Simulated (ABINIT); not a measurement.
# ZrB (Fm-3m) in ABINIT: single point with r2SCAN+D4

Aim: the single point of ZrB with r2SCAN+D4.

Program: ABINIT 10.8.3 (patched build). These are calculated values, not measurements. Logs are shortened: lines on timing, memory, paths and dates and some standing lists are left out, and cuts for length are marked. The log counts tension as positive stress, the text compression.

## 1. The undisturbed crystal

The structure is cubic, space group Fm-3m (No. 225). Conventional cell: a = 4.650 Å, b = 4.650 Å, c = 4.650 Å, α = 90.00°, β = 90.00°, γ = 90.00°. Zr (site symmetry m-3m) has 6 B at 2.33 Å as nearest neighbours. Around B (site symmetry m-3m) lie 6 Zr at 2.33 Å.

## 2. Single point, r2SCAN+D4 (cell strained at random at fixed volume)

Contents of run.py:

```python
import json, os
import numpy as np
from ase.units import GPa
from ase.calculators.mixing import SumCalculator
from dftd4.ase import DFTD4
from ase.calculators.abinit import Abinit, AbinitProfile
from ase.io import read

atoms = read('POSCAR')

profile = AbinitProfile(command='abinit', pp_paths=[os.path.abspath('pseudos')])
params = dict(
    pps='pawxml', xc='PBE',
    chksymtnons=0,
    tolsym=1e-06,
    ecut=544.2277,
    pawecutdg=1088.4554,
    kptopt=1,
    ngkpt=[10, 10, 10],
    nshiftk=1,
    shiftk=[0.0, 0.0, 0.0],
    ixc=-497498,
    usekden=1,
    pawxcdev=0,
    nband=12,
    occopt=3,
    tsmear=0.02,
    nstep=100,
    tolvrs=1.0000000000000001e-07,
    prtwf=0,
    prtden=0,
)

atoms.calc = SumCalculator([Abinit(profile=profile, directory='run', **params), DFTD4(method='r2scan')])
energy = atoms.get_potential_energy()
forces = atoms.get_forces()
stress = atoms.get_stress()
print(f'energy {energy:.6f} eV')
print('forces (eV/A)')
print(np.round(forces, 5))
print('stress (GPa, Voigt, tension positive)', np.round(stress / GPa, 4))
json.dump(dict(energy=energy, forces=forces.tolist(), stress=stress.tolist(), cell=atoms.cell.tolist(), frac=atoms.get_scaled_positions(wrap=False).tolist()), open('results.json', 'w'))
```

Contents of POSCAR:

```
ZrB
1.0
    0.0128230000      2.3069840000      2.3376530000
    2.3293090000     -0.0308040000      2.3812790000
    2.2852280000      2.3065290000      0.0132770000
Zr B
1 1
Direct
    0.0000000000      0.0000000000      0.0000000000
    0.5000000000      0.5000000000      0.5000000000
```

Potentials or basis: JTH PAW PBE v2.0.

On the command line:

```console
> python run.py
```

Log:

```text
energy -1004.445937 eV
forces (eV/A)
[[ 0. -0. -0.]
 [-0.  0.  0.]]
stress (GPa, Voigt, tension positive) [-39.7821 -35.1033 -29.0062  -0.9643   1.588   -1.1076]
```

abinit.in:

```text
chksymtnons 0
ecut 544.2277 eV
ixc -497498
kptopt 1
natom 2
nband 12
ngkpt
10 10 10
nshiftk 1
nsppol 1
nstep 100
occopt 3
pawecutdg 1088.4554 eV
pawxcdev 0
prtden 0
prtwf 0
shiftk
0.0 0.0 0.0
tolsym 1e-06
tolvrs 1.0000000000000001e-07
tsmear 0.02 eV
usekden 1
#Definition of the unit cell
acell
1.00000000000000 1.00000000000000 1.00000000000000 Angstrom
rprim
0.01282300000000 2.30698400000000 2.33765300000000
2.32930900000000 -0.03080400000000 2.38127900000000
2.28522800000000 2.30652900000000 0.01327700000000
chkprim 0 # Allow non-primitive cells
#Definition of the atom types
ntypat 2
znucl 5 40
#Enumerate different atomic species
typat
 2 1
pseudos "./pseudos/B.GGA_PBE-JTH.xml,
./pseudos/Zr.GGA_PBE-JTH.xml"
#Definition of the atoms
xcart
0.00000000000000 0.00000000000000 0.00000000000000
4.37222154282638 4.33003246220401 4.47128949011032
chkexit 1 # abinit.exit file in the running directory terminates after the current SCF
```

abinit.abo:

```text
.Version 10.8.3 of ABINIT
 Symmetries : space group P-1 (#  2); Bravais aP (primitive triclinic)
================================================================================
 Values of the parameters that define the memory need of the present run
     intxc =       0    ionmov =       0      iscf =      17    lmnmax =      18
     lnmax =       6     mgfft =      27  mpssoang =       3    mqgrid =    3001
     natom =       2  nloc_mem =       2    nspden =       1   nspinor =       1
    nsppol =       1      nsym =       2    n1xccc =       1    ntypat =       2
    occopt =       3   xclevel =       2
       mpw =         734          nfft =       19683          nkpt =         504
 PAW method is used; the additional fine FFT grid is defined by:
   mgfftf=        36    nfftf =     46656
================================================================================
================================================================================

--------------------------------------------------------------------------------
------------- Echo of variables that govern the present computation ------------
--------------------------------------------------------------------------------
 -outvars: echo values of preprocessed input variables --------
            acell      1.8897261259E+00  1.8897261259E+00  1.8897261259E+00 Bohr
              amu      1.08110000E+01  9.12240000E+01
          chkexit           1
          chkprim           0
      chksymtnons           0
             ecut      1.99999991E+01 Hartree
                       outvar_i_n : Printing only first  50 k-points.
              ixc     -497498
                       outvar_i_n : Printing only first  50 k-points.
         kptrlatt       10    0    0      0   10    0      0    0   10
          kptrlen      6.13579823E+01
            natom           2
            nband          12
            ngfft          27      27      27
          ngfftdg          36      36      36
             nkpt         504
            nstep         100
             nsym           2
           ntypat           2
                       prtocc : prtvol=0, do not print more k-points.
           occopt           3
        pawecutdg      3.99999982E+01 Hartree
         pawxcdev           0
[... 178 lines left out ...]

--- !EnergyTerms
iteration_state     : {dtset: 1, }
comment             : Components of total free energy in Hartree
kinetic             :  1.40572145707425E+01
hartree             :  6.89678987425549E+00
xc                  : -7.79771828735913E+00
Ewald energy        : -4.43755207329828E+01
psp_core            :  1.75041848625481E+00
local_psp           : -3.20256966065481E+01
PAW spherical_terms :  2.45901705890036E+01
internal            : -3.69043421066337E+01
'-kT*entropy'       : -4.95672361928529E-05
total_energy        : -3.69043916738699E+01
total_energy_eV     : -1.00421965601064E+03
...

--- !EnergyTermsDC
iteration_state     : {dtset: 1, }
comment             : '"Double-counting" decomposition of free energy'
band_energy         : -3.75889912843047E+00
Ewald energy        : -4.43755207329828E+01
psp_core            :  1.75041848625481E+00
xc_dc               : -5.01112338488644E+00
PAW spherical_terms :  1.44906668036586E+01
internal            : -3.69044579563863E+01
'-kT*entropy'       : -4.95672361928529E-05
total_energy_dc     : -3.69045075236225E+01
total_energy_dc_eV  : -1.00422280844300E+03
...

--- !EnergyTermsWithPAWCore
iteration_state     : {dtset: 1, }
comment             : 'Components of total free energy, including PAW core contributions'
Total energy        : -3.62409971076803E+03
Total energy DC     : -3.62409982661778E+03
Total energy (eV)   : -9.86167770236569E+04
Total energy DC (eV): -9.86167801760892E+04
...

 Cartesian components of stress tensor (hartree/bohr^3)
  sigma(1 1)= -1.40493133E-03  sigma(3 2)= -3.25686494E-05
  sigma(2 2)= -1.24588491E-03  sigma(3 1)=  5.35591662E-05
  sigma(3 3)= -1.03861824E-03  sigma(2 1)= -3.73868397E-05

-Cartesian components of stress tensor (GPa)         [Pressure=  3.6182E+01 GPa]
- sigma(1 1)= -4.13345069E+01  sigma(3 2)= -9.58202748E-01
- sigma(2 2)= -3.66551997E+01  sigma(3 1)=  1.57576507E+00
- sigma(3 3)= -3.05572037E+01  sigma(2 1)= -1.09995880E+00

== END DATASET(S) ==============================================================
================================================================================

 -outvars: echo values of variables after computation  --------
            acell      1.8897261259E+00  1.8897261259E+00  1.8897261259E+00 Bohr
           etotal     -3.6904507524E+01
            fcart     -0.0000000000E+00 -0.0000000000E+00 -0.0000000000E+00
                      -0.0000000000E+00 -0.0000000000E+00 -0.0000000000E+00
            rprim      1.2823000000E-02  2.3069840000E+00  2.3376530000E+00
                       2.3293090000E+00 -3.0804000000E-02  2.3812790000E+00
                       2.2852280000E+00  2.3065290000E+00  1.3277000000E-02
           strten     -1.4049313341E-03 -1.2458849136E-03 -1.0386182421E-03
                      -3.2568649429E-05  5.3559166155E-05 -3.7386839663E-05
           xangst      0.0000000000E+00  0.0000000000E+00  0.0000000000E+00
                       2.3136800000E+00  2.2913545000E+00  2.3661045000E+00
             xred      0.0000000000E+00  0.0000000000E+00  0.0000000000E+00
                       5.0000000000E-01  5.0000000000E-01  5.0000000000E-01
 Calculation completed.
```

Wall time 3.8 min (1 thread of Intel Xeon 6975P-C (Granite Rapids), shared host); peak memory 0.27 GiB.

Results:

```yaml
Free_energy: -1004.4491 eV
Pressure: 34.6 GPa
Band_gap_on_the_k_mesh: none (metal or under the smearing width)
Valence_electrons_inside_the_program's_atomic_spheres: Zr 9.18; B 1.81
Dispersion_energy_per_atom: -0.113 eV
```

Stress tensor (GPa, compression positive):
```
39.78  1.11 -1.59
 1.11 35.10  0.96
-1.59  0.96 29.01
```

Caveat: totals of a meta-GGA on PAW files have another zero than those of a GGA; the PAW data sets were made with another functional, which shifts forces and pressure a little; pairwise dispersion overbinds metals, which lowers pressure and volume.
